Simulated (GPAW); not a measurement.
# TmAs (Fm-3m) in GPAW: convergence with convergence criteria

Aim: find how far convergence criteria must go before the results for TmAs settle, at PBE. This setting moves, with any that are tied to it; all else stays.

Program: GPAW 26.7.0. These are calculated values, not measurements. Logs are shortened: lines on timing, memory, paths and dates and some standing lists are left out, and cuts for length are marked. The log counts tension as positive stress, the text compression.

## (1) The crystal as given

Symmetry: Fm-3m, No. 225, cubic system. The conventional cell has a = 5.711 Å, b = 5.711 Å, c = 5.711 Å, α = 90.00°, β = 90.00°, γ = 90.00°. Tm (site symmetry m-3m) has 6 As at 2.86 Å as nearest neighbours. As (site symmetry m-3m) is surrounded by 6 Tm at 2.86 Å.

## (2) With convergence criteria density=0.001 energy=0.01 eigenstates=0.0001

File run.py:

```python
from ase.dft.bandgap import bandgap
from ase.io import read, write
from ase.units import GPa
from gpaw import GPAW, PW

atoms = read('TmAs.xyz')
atoms.set_initial_magnetic_moments([2.0, 0.0])

calc = GPAW(mode=PW(800),
            xc='PBE',
            kpts={'size': (6, 6, 6), 'gamma': True},
            occupations={'name': 'fermi-dirac', 'width': 0.05},
            nbands=28,
            convergence={'density': 0.001, 'energy': 0.01, 'eigenstates': 0.0001},
            maxiter=100,
            txt='gpaw.txt')
atoms.calc = calc
energy = atoms.get_potential_energy()
forces = atoms.get_forces()
stress = atoms.get_stress()
calc.write('gs.gpw')
write('result.traj', atoms)
print(f'Energy: {energy:.6f} eV')
print('Forces (eV/A):')
print(forces.round(4))
print('Stress (GPa):', (stress / GPa).round(3))
print('Moments:', calc.get_magnetic_moments().round(3))
print('Fermi level:', round(calc.get_fermi_level(), 4), 'eV')
print(f'Gap: {bandgap(calc)[0]:.4f} eV, direct: {bandgap(calc, direct=True)[0]:.4f} eV')
```

File TmAs.xyz:

```xyz
2
Lattice="0.0000000000 2.8555000000 2.8555000000 2.8555000000 0.0000000000 2.8555000000 2.8555000000 2.8555000000 0.0000000000" Properties=species:S:1:pos:R:3 pbc="T T T"
Tm     0.0000000000      0.0000000000      0.0000000000
As     2.8555000000      2.8555000000      2.8555000000
```

Potentials or basis: GPAW PAW data sets (gpaw-data 1.2.1), pw.

Command:

```bash
> OMP_NUM_THREADS=1 python run.py
```

gpaw.txt:

```text
__  _  _
 | _ |_)|_||  |
 |__||  | ||/\| - 26.7.0

Input parameters:
  mode=PW(ecut=800.0),
  convergence={'density': 0.001, 'energy': 0.01, 'eigenstates': 0.0001},
  kpts=MonkhorstPack(size=(6, 6, 6), gamma=True),
  maxiter=100,
  nbands=28,
  occupations=Occupations(name='fermi-dirac', width=0.05),
  xc=XC(name='PBE')

Diagonalizing LCAO Hamiltonian
Converting LCAO to pw mode

                As

       Tm

Atoms  # Å, Bohr magnetons
|   | symbol |        x |        y |        z |    initial magnetic moments |
|---|--------|----------|----------|----------|-----------------------------|
| 0 |     Tm | 0.000000 | 0.000000 | 0.000000 | ( 0.0000,  0.0000,  2.0000) |
| 1 |     As | 2.855500 | 2.855500 | 2.855500 | ( 0.0000,  0.0000,  0.0000) |

Unit cell  # Å
| periodic |        x |        y |        z |  lengths |    angles |
|----------|----------|----------|----------|----------|-----------|
|      yes | 0.000000 | 2.855500 | 2.855500 | 4.038287 | 60.000000 |
|      yes | 2.855500 | 0.000000 | 2.855500 | 4.038287 | 60.000000 |
|      yes | 2.855500 | 2.855500 | 0.000000 | 4.038287 | 60.000000 |

Number of symmetries: 48
Symmetry operations  # r_c * U_cc + t_c -> r_c
|    | kind |            matrix            |
|----|------|------------------------------|
|  0 |  σ   |  1, 0, 0,  1, 0,-1,  1,-1, 0 |
|  1 |  C2  |  1, 0, 0,  1,-1, 0,  1, 0,-1 |
|  2 |  E   |  1, 0, 0,  0, 1, 0,  0, 0, 1 |
|  3 |  σ   |  1, 0, 0,  0, 0, 1,  0, 1, 0 |
|  4 |  C4  |  1, 0,-1,  1, 0, 0,  1,-1, 0 |
|  5 |  S6  |  1, 0,-1,  1,-1, 0,  1, 0, 0 |
|  6 |  σ   |  1, 0,-1,  0, 1,-1,  0, 0,-1 |
|  7 |  C3  |  1, 0,-1,  0, 0,-1,  0, 1,-1 |
|  8 |  S6  |  1,-1, 0,  1, 0, 0,  1, 0,-1 |
|  9 |  C4  |  1,-1, 0,  1, 0,-1,  1, 0, 0 |
| 10 |  C3  |  1,-1, 0,  0,-1, 1,  0,-1, 0 |
| 11 |  σ   |  1,-1, 0,  0,-1, 0,  0,-1, 1 |
| 12 |  σ   |  0, 1, 0,  1, 0, 0,  0, 0, 1 |
| 13 |  C4  |  0, 1, 0,  0, 1,-1, -1, 1, 0 |
| 14 |  C3  |  0, 1, 0,  0, 0, 1,  1, 0, 0 |
| 15 |  S6  |  0, 1, 0, -1, 1, 0,  0, 1,-1 |
| 16 |  C2  |  0, 1,-1,  1, 0,-1,  0, 0,-1 |
| 17 |  σ   |  0, 1,-1,  0, 1, 0, -1, 1, 0 |
| 18 |  S4  |  0, 1,-1,  0, 0,-1,  1, 0,-1 |
| 19 |  C4  |  0, 1,-1, -1, 1, 0,  0, 1, 0 |
| 20 |  C3  |  0, 0, 1,  1, 0, 0,  0, 1, 0 |
| 21 |  σ   |  0, 0, 1,  0, 1, 0,  1, 0, 0 |
| 22 |  S6  |  0, 0, 1,  0,-1, 1, -1, 0, 1 |
| 23 |  C4  |  0, 0, 1, -1, 0, 1,  0,-1, 1 |
| 24 |  S4  |  0, 0,-1,  1, 0,-1,  0, 1,-1 |
| 25 |  C3  |  0, 0,-1,  0, 1,-1,  1, 0,-1 |
| 26 |  C2  |  0, 0,-1,  0,-1, 0, -1, 0, 0 |
| 27 |  S6  |  0, 0,-1, -1, 0, 0,  0,-1, 0 |
| 28 |  S4  |  0,-1, 1,  1,-1, 0,  0,-1, 0 |
| 29 |  C4  |  0,-1, 1,  0, 0, 1, -1, 0, 1 |
| 30 |  C2  |  0,-1, 1,  0,-1, 0,  1,-1, 0 |
| 31 |  σ   |  0,-1, 1, -1, 0, 1,  0, 0, 1 |
| 32 |  C3  |  0,-1, 0,  1,-1, 0,  0,-1, 1 |
| 33 |  S6  |  0,-1, 0,  0, 0,-1, -1, 0, 0 |
| 34 |  S4  |  0,-1, 0,  0,-1, 1,  1,-1, 0 |
| 35 |  C2  |  0,-1, 0, -1, 0, 0,  0, 0,-1 |
| 36 |  C2  | -1, 1, 0,  0, 1, 0,  0, 1,-1 |
| 37 |  S6  | -1, 1, 0,  0, 1,-1,  0, 1, 0 |
| 38 |  S4  | -1, 1, 0, -1, 0, 1, -1, 0, 0 |
| 39 |  C3  | -1, 1, 0, -1, 0, 0, -1, 0, 1 |
| 40 |  S6  | -1, 0, 1,  0, 0, 1,  0,-1, 1 |
| 41 |  C2  | -1, 0, 1,  0,-1, 1,  0, 0, 1 |
| 42 |  C3  | -1, 0, 1, -1, 1, 0, -1, 0, 0 |
| 43 |  S4  | -1, 0, 1, -1, 0, 0, -1, 1, 0 |
| 44 |  C2  | -1, 0, 0,  0, 0,-1,  0,-1, 0 |
| 45 |  i   | -1, 0, 0,  0,-1, 0,  0, 0,-1 |
| 46 |  σ   | -1, 0, 0, -1, 1, 0, -1, 0, 1 |
| 47 |  C2  | -1, 0, 0, -1, 0, 1, -1, 1, 0 |

BZ-sampling:
  Number of BZ points: 216
  Number of IBZ points: 16

  Monkhorst-Pack size: [6, 6, 6]
  Monkhorst-Pack shift: [0.08333333333333333, 0.08333333333333333, 0.08333333333333333]

K-points  # in reciprocal-cell coordinates
|     |                                coordinates |     weight |
|-----|--------------------------------------------|------------|
|   0 | (  0.00000000,   0.00000000,   0.00000000) | 0.00462963 |
|   1 | (  0.16666667,   0.16666667,   0.00000000) | 0.02777778 |
|   2 | (  0.16666667,   0.16666667,   0.16666667) | 0.03703704 |
|   3 | (  0.33333333,   0.16666667,   0.16666667) | 0.05555556 |
|   4 | (  0.33333333,   0.33333333,  -0.33333333) | 0.05555556 |
|   5 | (  0.33333333,   0.33333333,   0.00000000) | 0.02777778 |
|   6 | (  0.33333333,   0.33333333,   0.16666667) | 0.11111111 |
|   7 | (  0.33333333,   0.33333333,   0.33333333) | 0.03703704 |
|   8 | (  0.50000000,   0.33333333,  -0.33333333) | 0.11111111 |
|   9 | (  0.50000000,   0.33333333,  -0.16666667) | 0.05555556 |
| ... |                                            |            |
|  15 | (  0.50000000,   0.50000000,   0.50000000) | 0.01851852 |

Plane wave coefficients: 2421
Cutoff: 800.0 eV

Spin-components: 2 (collinear spins)
Bands:           28
Projectors:      13
Spin-degeneracy: 1
Datatype:        complex128

Parallelization:
  kpt:    1
  domain: 1
  band:   1

Density:
  Valence electrons: 28.0
  Components: 2
  Grid points: [27 27 27]
  Charge: 0.0  # |e|

Potential:
  Grid points: [27 27 27]

species:
  Tm:
    name:    Thulium
    Z:       69.0
    valence: 23
    core:    46
    charge:  0.0  # [|e|]
    compensation charges:
      type: gauss
      rc: 0.35  # [Å]
      lmax: 2
    cutoffs:
      filter: 1.17  # [Å]
      core: 1.68  # [Å]
    projectors
    | kind |    occ | energy [eV] | rcut [Å] |
    |------|--------|-------------|----------|
    |   5s |  2.000 |     -53.378 |    1.164 |
    |   6s |  2.000 |      -3.876 |    1.164 |
    |   5p |  6.000 |     -26.904 |    1.164 |
    |   6p |  0.000 |      -1.121 |    1.164 |
    |   5d |  0.000 |      -0.790 |    1.164 |
    |   4f | 13.000 |      -3.087 |    1.164 |
    |    d |        |      26.422 |    1.164 |
    |    f |        |      24.124 |    1.164 |

    Using partial waves for Tm as LCAO basis

  As:
    name:    Arsenic
    Z:       33.0
    valence: 5
    core:    28
    charge:  0.0  # [|e|]
    compensation charges:
      type: gauss
      rc: 0.33  # [Å]
      lmax: 2
    cutoffs:
      filter: 1.87  # [Å]
      core: 2.96  # [Å]
    projectors
    | kind |    occ | energy [eV] | rcut [Å] |
    |------|--------|-------------|----------|
    |   4s |  2.000 |     -14.487 |    1.058 |
    |   4p |  3.000 |      -5.196 |    1.058 |
    |    s |        |      12.725 |    1.058 |
    |    p |        |      22.016 |    1.058 |
    |    d |        |       0.000 |    1.058 |

    Using partial waves for As as LCAO basis

Reference energy: -430691.168248  # eV

eigensolver:
  PPCG
  Converge bands: occupied
  niter=2

density mixing:
  MSR1-Mixer
  Pratt-step length: 0.05
  Maximum mixing coefficient: 0.75
  Old densities: 10
  SVD Regularization: 0.005
  Good broyden scale: 1.0
  Trust region scale: 1.0
  Backstep threshold: 4.0
  History deletion threshold: 6.0
  Fourier metric: weight=20.0, sigma=0.015

occupation numbers:
  Fermi-Dirac:
    width: 0.0500  # eV

poisson solver:
  ecut: 6400.0  # eV

xc functional:
  name: PBE with 2 nearest neighbor stencil

convergence criteria:
- Maximum integral of absolute [dens]ity change: 0.001 electrons / valence electron
- Maximum [total energy] change in last 3 cyles: 0.01 eV / valence electron
- Maximum integral of absolute [eigenst]ate change: 0.0001 eV^2 / valence electron
maximum number of iterations: 100

SCF iterations
|iter     | |      energy | eigst |  dens |  magmom |
|---------|-|-------------|-------|-------|---------|
|iter:   1| |  -17.553633 | -0.15 |       |  +1.8286|
|iter:   2| |  -12.316467 | -1.53 | -0.70 |  +1.7536|
|iter:   3| |  -58.223239 | -0.03 | -0.75 |  +1.0304|
|iter:   4| |   -9.223364 | +0.12 | -0.12 |  +1.2031|
|iter:   5| |   -8.639017 | -1.65 | -0.96 |  +1.3363|
|iter:   6| |   -8.670583 | -2.64 | -1.33 |  +1.2997|
|iter:   7| |   -8.621590c| -3.35 | -1.61 |  +1.2686|
|iter:   8| |   -8.638154c| -3.47 | -1.71 |  +1.2791|
|iter:   9| |   -8.660486c| -3.64 | -1.87 |  +1.3577|
|iter:  10| |   -8.636319c| -3.48 | -1.85 |  +1.3466|
|iter:  11| |   -8.642370c| -3.62 | -1.92 |  +1.4209|
|iter:  12| |   -8.641721c| -3.96 | -2.18 |  +1.4952|
|iter:  13| |   -8.642043c| -5.04c| -2.36 |  +1.5399|
|iter:  14| |   -8.642184c| -4.48c| -2.80 |  +1.5439|
|iter:  15| |   -8.642293c| -4.58c| -3.13c|  +1.5472|

Converged in 15 steps
Energy contributions relative to reference atoms: (reference = -430691.168248)

Energy contributions:
  Kinetic:         -46.665443
  Coulomb:          42.688935
  Zero:              0.797678
  External:          0.000000
  Xc:               -5.401518
  Entropy:          -0.123890
  Spinorbit:         0.000000
  ----------------------------
  Free energy:      -8.704239
  Extrapolated:     -8.642293

dipole moment: (-27.273374, -27.273374, -27.273374)  # |e|*Ang

Total magnetic moment: (0.000000, 0.000000, 1.547227)

Local magnetic moments
|        x |        y |        z |
|----------|----------|----------|
| 0.000000 | 0.000000 | 1.459329 |  # Tm   0
| 0.000000 | 0.000000 | 0.024822 |  # As   1

Fermi level: 7.424
Eigenvalues  # (at kpt = [0.000, 0.000, 0.000])
| band index |      eig [eV] | occ [0-1] |      eig [eV] | occ [0-1] |
|------------|---------------|-----------|---------------|-----------|
|          0 |       -42.365 |     1.000 |       -41.737 |     1.000 |
|        ... |               |           |               |           |
|          4 |        -3.385 |     1.000 |        -3.327 |     1.000 |
|          5 |         5.923 |     1.000 |         6.922 |     1.000 |
|          6 |         5.923 |     1.000 |         6.922 |     1.000 |
|          7 |         5.923 |     1.000 |         6.922 |     1.000 |
|          8 |         6.214 |     1.000 |         7.265 |     0.960 |
|          9 |         6.221 |     1.000 |         7.357 |     0.794 |
[... 8 lines left out ...]
|         18 |        11.150 |     0.000 |        11.291 |     0.000 |
|         19 |        11.150 |     0.000 |        11.291 |     0.000 |
|        ... |               |           |               |           |
|         27 |        23.596 |     0.000 |        23.729 |     0.000 |

No gap
No difference between direct/indirect transitions

Forces  # eV/Ang
|        x |        y |        z |
|----------|----------|----------|
| -0.00000 | -0.00000 | -0.00000 |  # Tm   0
| -0.00000 |  0.00000 |  0.00000 |  # As   1

Stress tensor  # eV/Ang^3
|         x |         y |         z |
|-----------|-----------|-----------|
| -0.027828 |  0.000000 |  0.000000 |
|  0.000000 | -0.027828 |  0.000000 |
|  0.000000 |  0.000000 | -0.027828 |

# Writing to gs.gpw (mode='')
```

It took 77 s on 1 thread of Arm Neoverse V1, shared host; peak memory 0.23 GiB.

What came out:

| Item | Value |
| --- | --- |
| Free energy | -8.7042 eV |
| Pressure | 4.5 GPa |
| Band gap on the k mesh | none (metal or under the smearing width) |
| Net moment | 1.55 μB per cell |
| Site moments | Tm +1.46; As +0.02 μB |

## (3) With convergence criteria default

run.py: that of step 2 with these lines changed.

```diff
@@ -13,3 +13,2 @@
             nbands=28,
-            convergence={'density': 0.001, 'energy': 0.01, 'eigenstates': 0.0001},
             maxiter=100,
```

TmAs.xyz is that of step 2.

Potentials or basis: GPAW PAW data sets (gpaw-data 1.2.1), pw.

Command:

```bash
> OMP_NUM_THREADS=1 python run.py
```

It took 91 s on 1 thread of Arm Neoverse V1, shared host; peak memory 0.23 GiB.

It converged, with:

- Free energy: -8.7042 eV
- Pressure: 4.4 GPa
- Band gap on the k mesh: none (metal or under the smearing width)
- Net moment: 1.55 μB per cell
- Site moments: Tm +1.46; As +0.03 μB

## (4) With convergence criteria density=1e-05 energy=1e-05

run.py: that of step 3 with these lines changed.

```diff
@@ -13,2 +13,3 @@
             nbands=28,
+            convergence={'density': 1e-05, 'energy': 1e-05},
             maxiter=100,
```

TmAs.xyz is that of step 3.

Command:

```bash
> OMP_NUM_THREADS=1 python run.py
```

Run time: 98 s. Hardware: 1 thread of Arm Neoverse V1, shared host; peak memory 0.23 GiB.

It converged, with:

| Quantity | Value |
| --- | --- |
| Free energy | -8.7042 eV |
| Pressure | 4.4 GPa |
| Band gap on the k mesh | none (metal or under the smearing width) |
| Net moment | 1.55 μB per cell |
| Site moments | Tm +1.46; As +0.03 μB |

## (5) With convergence criteria density=1e-05 forces=0.0001

run.py: that of step 4 with these lines changed.

```diff
@@ -13,3 +13,3 @@
             nbands=28,
-            convergence={'density': 1e-05, 'energy': 1e-05},
+            convergence={'density': 1e-05, 'forces': 0.0001},
             maxiter=100,
```

TmAs.xyz is that of step 4.

Command:

```bash
> OMP_NUM_THREADS=1 python run.py
```

Wall time 1.7 min (1 thread of Arm Neoverse V1, shared host); peak memory 0.23 GiB.

The run converged. Its results:

```
Free energy            : -8.7042 eV
Pressure               : 4.4 GPa
Band gap on the k mesh : none (metal or under the smearing width)
Net moment             : 1.55 μB per cell
Site moments           : Tm +1.46; As +0.03 μB
```

## (6) With convergence criteria density=1e-06 energy=1e-06 eigenstates=1e-10

run.py: that of step 5 with these lines changed.

```diff
@@ -13,3 +13,3 @@
             nbands=28,
-            convergence={'density': 1e-05, 'forces': 0.0001},
+            convergence={'density': 1e-06, 'energy': 1e-06, 'eigenstates': 1e-10},
             maxiter=100,
```

TmAs.xyz is that of step 5.

Potentials or basis: GPAW PAW data sets (gpaw-data 1.2.1), pw.

Command:

```bash
> OMP_NUM_THREADS=1 python run.py
```

Wall time 1.8 min (1 thread of Arm Neoverse V1, shared host); peak memory 0.23 GiB.

The run converged. Its results:

- Free energy: -8.7042 eV
- Pressure: 4.4 GPa
- Band gap on the k mesh: none (metal or under the smearing width)
- Net moment: 1.55 μB per cell
- Site moments: Tm +1.46; As +0.03 μB

## (7) The series at a glance

| convergence criteria | energy less the tightest run, at zero smearing (meV/atom) | pressure (GPa) | SCF cycles | CPU time (s) | peak memory (GiB) |
| --- | --- | --- | --- | --- | --- |
| density=0.001 energy=0.01 eigenstates=0.0001 | 0.03 | 4.46 | 15 | 77 | 0.23 |
| default | 0.00 | 4.36 | 17 | 91 | 0.23 |
| density=1e-05 energy=1e-05 | 0.00 | 4.36 | 19 | 98 | 0.23 |
| density=1e-05 forces=0.0001 | 0.00 | 4.36 | 20 | 100 | 0.23 |
| density=1e-06 energy=1e-06 eigenstates=1e-10 | 0.00 | 4.36 | 21 | 110 | 0.23 |

Against the tightest run, the energy stays within 1 meV/atom from density=0.001 energy=0.01 eigenstates=0.0001 on; the pressure stays within 0.1 GPa from density=0.001 energy=0.01 eigenstates=0.0001 on. The tightest run that finished is the yardstick and may itself not be fully converged.

Caveats: one-centre terms of the f shell are cut off; the magnetic or orbital state may not be the lowest; spin-orbit coupling is left out, which moves the levels of the heavy elements; without U or exact exchange the f levels are misplaced, which can close gaps and shift moments and volumes.
